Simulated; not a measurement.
# FeO2: equation of state with LDA

Crystal: FeO2.

```xyz
3
Lattice="1.4959 0.8636 4.9211 -1.4959 0.8636 4.9211 0.0000 -1.7273 4.9211" Properties=species:S:1:pos:R:3 pbc="T T T"
Fe    0.0000    0.0000    7.3817
O     0.0000    0.0000    3.4264
O     0.0000    0.0000   11.3371
```

The cell comes from a database or a generator and needn't be the stable form of this composition.

* Program: an electronic-structure code
* Task: equation of state
* Functional: LDA
* Potentials or basis: all-electron LAPW, scalar-relativistic
* Basis error allowed: 0.002 eV/atom
* k mesh: 10 × 10 × 10
* Occupations: fermi-dirac, width 0.05 eV
* Spin: collinear spin, ferromagnetic start
* Starting moments: [3.0, 0.0, 0.0] μB

```json
{
  "Equilibrium volume": "outside the volumes run"
}
```

Energy against volume, from the lowest point:
```tsv
volume (Å³/atom)	energy (meV/atom)
11.952	0.00
12.206	39.61
12.461	82.42
12.715	127.98
12.969	175.89
13.224	225.80
13.478	277.38
```

All runs of the series together: 110 s on 4 threads of Intel(R) Xeon(R) Platinum 8488C (Sapphire Rapids), with other jobs on the host.
